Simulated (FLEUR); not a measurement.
NbH2:

```
CELL_PARAMETERS angstrom
0.00000 2.28150 2.28150
2.28150 0.00000 2.28150
2.28150 2.28150 0.00000
ATOMIC_POSITIONS crystal
Nb 0.00000 0.00000 0.00000
H 0.75000 0.75000 0.75000
H 0.25000 0.25000 0.25000
```

| Item | Value |
| --- | --- |
| Program | FLEUR MaX-R8.1 (later development tree) |
| Task | single point |
| Functional | PBE |
| Potentials or basis | all-electron |
| Basis | FLAPW |
| Kmax | 4.46 1/bohr |
| k mesh | 10 × 10 × 10 |
| Occupations | fermi-dirac, width 0.05 eV |
| Spin | no spin polarisation |
| Gmax | 18.7 1/bohr |
| Muffin-tin radii | Nb 2.24, H 1.12 bohr |
| lmax | Nb 9, H 8 |
| Local orbitals a species | Nb 5, H 2 |
| Max iterations | 60 |
| Mixing factor | 0.05 |
| Mixer | Anderson |
| Mixer history | 15 |
| Density convergence | 1e-05 me/bohr^3 |

On this cell: largest force zero by symmetry; band gap on the k mesh none (metal or under the smearing width).

The same run follows on a disturbed copy (atoms moved at random, drawn with an rms of 0.05 Å):

```xyz
3
Lattice="0.0000 2.2815 2.2815 2.2815 0.0000 2.2815 2.2815 2.2815 0.0000" Properties=species:S:1:pos:R:3 pbc="T T T"
Nb   -0.0090    0.0460    0.0215
H     3.3979    3.4380    3.4159
H     1.1361    1.1179    1.1345
```

What changes?

The energy (extrapolated to zero smearing) moves by +5.3 meV/atom; largest force 0.457 eV/Å; band gap on the k mesh none (metal or under the smearing width).

Forces in eV/Å, atoms in the order of the input:
```
Nb  -0.063 -0.397 -0.218
H    0.067  0.081  0.108
H   -0.004  0.316  0.110
```

Of two timed runs behind this (PBE single point; inputs of 3 atoms), the shorter took 27 s of wall time and the longer 16 min, on one thread of Intel Xeon 6975P-C (Granite Rapids). Launch command: `inpgen -f crystal.txt -profile fastHighL; fleur_MPI`. The hosts were shared with other jobs, which can slow a run.
